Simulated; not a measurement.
TlCrTe2:

```
Tl Te Cr
1.0
     4.10983    0.00000    0.00000
    -2.05492    3.55922    0.00000
     0.00000    0.00000    7.94888
Tl Te Cr
1 2 1
Direct
  0.00000 0.00000 0.00000
  0.33333 0.66667 0.31670
  0.66667 0.33333 0.68330
  0.00000 0.00000 0.50000
```

The cell comes from a database or a generator and needn't be the stable form of this composition.

Base run:

```yaml
Program: an electronic-structure code
Functional: PBE
Potentials_or_basis: built-in PAW
Cutoff: "420 eV (not typed: the program's choice for these potentials)"
k_mesh: 8 × 8 × 4
Occupations: fermi-dirac, width 0.05 eV
Spin: no spin polarisation
```

Its results: band gap on the k mesh none (metal or under the smearing width); pressure -3.7 GPa; largest force 0.580 eV/Å.

**Question.** The run is repeated on the same cell with these changes: spin from no spin polarisation to collinear spin, ferromagnetic start. What comes out?

**Answer.** Band gap on the k mesh none (metal or under the smearing width); pressure -0.1 GPa; net moment 3.04 μB per cell; site moments Tl -0.01; Te -0.12; Cr +3.11 μB; largest force 0.175 eV/Å.

Caveats: a cell with one magnetic atom can't hold antiferromagnetic order, which such compounds often take (some runs).

Time and hardware: of two timed runs behind this (PBE single point; inputs of 4 atoms), the shorter needed 2.3 s of wall time and the longer 6.8 s, on 2 threads of Intel Xeon 6975P-C (Granite Rapids). The hosts were shared, so the times are rough. The program was a development build.
